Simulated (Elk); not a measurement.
**HoHg (Pm-3m): Fourier components of the computed spin density**

```
Ho Hg
1.0
     3.64600    0.00000    0.00000
     0.00000    3.64600    0.00000
     0.00000    0.00000    3.64600
Ho Hg
1 1
Direct
  0.50000 0.50000 0.50000
  0.00000 0.00000 0.00000
```

The source of the geometry is a structure as deposited in COD; atoms and cell stay fixed.

Functional, mesh and filling: LDA, 8×8×8 k mesh, Fermi–Dirac smearing of 0.05 eV. Elk is version 11.2.3 with local patches, all-electron APW+lo. Site moments are integrated in spheres about the atoms. Seed fields start moments on Ho1↑.

Site moments (μB): Ho1 3.48, Hg2 0.00. Cell moment 3.51 μB.

F_M is the Fourier component of the spin density over the cell (no orbital part, no thermal factor), F_c that of the electron density; indices refer to the reciprocal vectors of the cell shown.

```json
{"h k l": "0 0 0", "equivalent reflections": "1", "sin θ/λ (1/Å)": "0.000", "size of F_M (μB/cell)": "3.512", "size of F_c (e/cell)": "147.00"}
{"h k l": "0 -1 0", "equivalent reflections": "6", "sin θ/λ (1/Å)": "0.137", "size of F_M (μB/cell)": "3.123", "size of F_c (e/cell)": "12.95"}
{"h k l": "-1 0 1", "equivalent reflections": "12", "sin θ/λ (1/Å)": "0.194", "size of F_M (μB/cell)": "2.802", "size of F_c (e/cell)": "124.63"}
{"h k l": "1 1 1", "equivalent reflections": "8", "sin θ/λ (1/Å)": "0.238", "size of F_M (μB/cell)": "2.540", "size of F_c (e/cell)": "11.48"}
{"h k l": "0 0 -2", "equivalent reflections": "6", "sin θ/λ (1/Å)": "0.274", "size of F_M (μB/cell)": "2.304", "size of F_c (e/cell)": "112.72"}
{"h k l": "-1 0 -2", "equivalent reflections": "24", "sin θ/λ (1/Å)": "0.307", "size of F_M (μB/cell)": "2.100", "size of F_c (e/cell)": "10.96"}
{"h k l": "-1 1 -2", "equivalent reflections": "24", "sin θ/λ (1/Å)": "0.336", "size of F_M (μB/cell)": "1.934", "size of F_c (e/cell)": "104.31"}
{"h k l": "2 2 0", "equivalent reflections": "12", "sin θ/λ (1/Å)": "0.388", "size of F_M (μB/cell)": "1.615", "size of F_c (e/cell)": "97.76"}
{"h k l": "2 -2 1", "equivalent reflections": "24", "sin θ/λ (1/Å)": "0.411", "size of F_M (μB/cell)": "1.511", "size of F_c (e/cell)": "10.30"}
{"h k l": "0 0 3", "equivalent reflections": "6", "sin θ/λ (1/Å)": "0.411", "size of F_M (μB/cell)": "1.496", "size of F_c (e/cell)": "10.32"}
{"h k l": "-3 1 0", "equivalent reflections": "24", "sin θ/λ (1/Å)": "0.434", "size of F_M (μB/cell)": "?", "size of F_c (e/cell)": "92.43"}
{"h k l": "-1 -1 -3", "equivalent reflections": "24", "sin θ/λ (1/Å)": "0.455", "size of F_M (μB/cell)": "1.280", "size of F_c (e/cell)": "10.03"}
{"h k l": "2 -2 -2", "equivalent reflections": "8", "sin θ/λ (1/Å)": "0.475", "size of F_M (μB/cell)": "1.229", "size of F_c (e/cell)": "87.95"}
{"h k l": "-2 -3 0", "equivalent reflections": "24", "sin θ/λ (1/Å)": "0.494", "size of F_M (μB/cell)": "1.080", "size of F_c (e/cell)": "9.76"}
{"h k l": "-2 1 3", "equivalent reflections": "48", "sin θ/λ (1/Å)": "0.513", "size of F_M (μB/cell)": "1.026", "size of F_c (e/cell)": "84.20"}
{"h k l": "4 0 0", "equivalent reflections": "6", "sin θ/λ (1/Å)": "0.549", "size of F_M (μB/cell)": "0.888", "size of F_c (e/cell)": "80.90"}
{"h k l": "3 2 -2", "equivalent reflections": "24", "sin θ/λ (1/Å)": "0.565", "size of F_M (μB/cell)": "0.870", "size of F_c (e/cell)": "9.40"}
{"h k l": "-4 0 -1", "equivalent reflections": "24", "sin θ/λ (1/Å)": "0.565", "size of F_M (μB/cell)": "0.818", "size of F_c (e/cell)": "9.38"}
{"h k l": "1 -4 -1", "equivalent reflections": "24", "sin θ/λ (1/Å)": "0.582", "size of F_M (μB/cell)": "0.764", "size of F_c (e/cell)": "77.98"}
{"h k l": "0 -3 3", "equivalent reflections": "12", "sin θ/λ (1/Å)": "0.582", "size of F_M (μB/cell)": "?", "size of F_c (e/cell)": "78.01"}
{"h k l": "-3 3 -1", "equivalent reflections": "24", "sin θ/λ (1/Å)": "0.598", "size of F_M (μB/cell)": "0.712", "size of F_c (e/cell)": "9.18"}
{"h k l": "0 4 2", "equivalent reflections": "24", "sin θ/λ (1/Å)": "0.613", "size of F_M (μB/cell)": "0.642", "size of F_c (e/cell)": "75.38"}
{"h k l": "4 2 1", "equivalent reflections": "48", "sin θ/λ (1/Å)": "0.628", "size of F_M (μB/cell)": "0.617", "size of F_c (e/cell)": "9.03"}
{"h k l": "-3 2 -3", "equivalent reflections": "24", "sin θ/λ (1/Å)": "0.643", "size of F_M (μB/cell)": "0.640", "size of F_c (e/cell)": "72.92"}
{"h k l": "4 -2 2", "equivalent reflections": "24", "sin θ/λ (1/Å)": "0.672", "size of F_M (μB/cell)": "0.535", "size of F_c (e/cell)": "70.78"}
{"h k l": "-3 -4 0", "equivalent reflections": "24", "sin θ/λ (1/Å)": "0.686", "size of F_M (μB/cell)": "0.423", "size of F_c (e/cell)": "8.69"}
{"h k l": "-5 0 0", "equivalent reflections": "6", "sin θ/λ (1/Å)": "0.686", "size of F_M (μB/cell)": "0.483", "size of F_c (e/cell)": "8.78"}
{"h k l": "1 4 3", "equivalent reflections": "48", "sin θ/λ (1/Å)": "0.699", "size of F_M (μB/cell)": "0.422", "size of F_c (e/cell)": "68.83"}
{"h k l": "0 5 -1", "equivalent reflections": "24", "sin θ/λ (1/Å)": "0.699", "size of F_M (μB/cell)": "0.444", "size of F_c (e/cell)": "68.81"}
{"h k l": "-1 5 -1", "equivalent reflections": "24", "sin θ/λ (1/Å)": "0.713", "size of F_M (μB/cell)": "0.410", "size of F_c (e/cell)": "8.62"}
{"h k l": "-3 -3 -3", "equivalent reflections": "8", "sin θ/λ (1/Å)": "0.713", "size of F_M (μB/cell)": "0.512", "size of F_c (e/cell)": "8.70"}
{"h k l": "-4 3 -2", "equivalent reflections": "48", "sin θ/λ (1/Å)": "0.739", "size of F_M (μB/cell)": "0.406", "size of F_c (e/cell)": "8.52"}
{"h k l": "0 -2 5", "equivalent reflections": "24", "sin θ/λ (1/Å)": "0.739", "size of F_M (μB/cell)": "0.335", "size of F_c (e/cell)": "?"}
{"h k l": "-5 1 2", "equivalent reflections": "48", "sin θ/λ (1/Å)": "0.751", "size of F_M (μB/cell)": "0.323", "size of F_c (e/cell)": "65.25"}
{"h k l": "-4 4 0", "equivalent reflections": "12", "sin θ/λ (1/Å)": "0.776", "size of F_M (μB/cell)": "0.219", "size of F_c (e/cell)": "63.70"}
{"h k l": "4 -1 -4", "equivalent reflections": "24", "sin θ/λ (1/Å)": "0.788", "size of F_M (μB/cell)": "0.234", "size of F_c (e/cell)": "8.19"}
```

**Question.** What belongs in the row "0 -3 3", column "size of F_M (μB/cell)"?

**Answer.** 0.730.

**Question.** Give the missing entry: row "0 -2 5", column "size of F_c (e/cell)".

**Answer.** 8.47.

**Question.** Give the missing entry: row "-3 1 0", column "size of F_M (μB/cell)".

**Answer.** 1.378.

**Question.** One atom carries nearly all of the moment. What form factor |F_M|/|F_M(000)| does (0 0 -2) give?

**Answer.** 0.66 at sin θ/λ = 0.274 1/Å.

Elk makes no search for lower states. Without U a semilocal functional puts the f levels too near the Fermi level, which can change moments and the order of magnetic states; site and cell moments are spin moments. Spin–orbit coupling is left out although heavy atoms are present. With open f shells a run can end in a state that isn't the lowest. The state reached may lie above the lowest one, so it isn't offered as the ground state. The magnetic state is the one that this cell and start allow. It needn't be the compound's measured order, which may need a larger cell or be absent.

Time and hardware: the Elk run behind this (2 atoms in its input) took 57 s of wall time on 2 threads of Arm Neoverse V1. Launch command: `OMP_NUM_THREADS=2 elk`. The host was shared, so the time is rough.
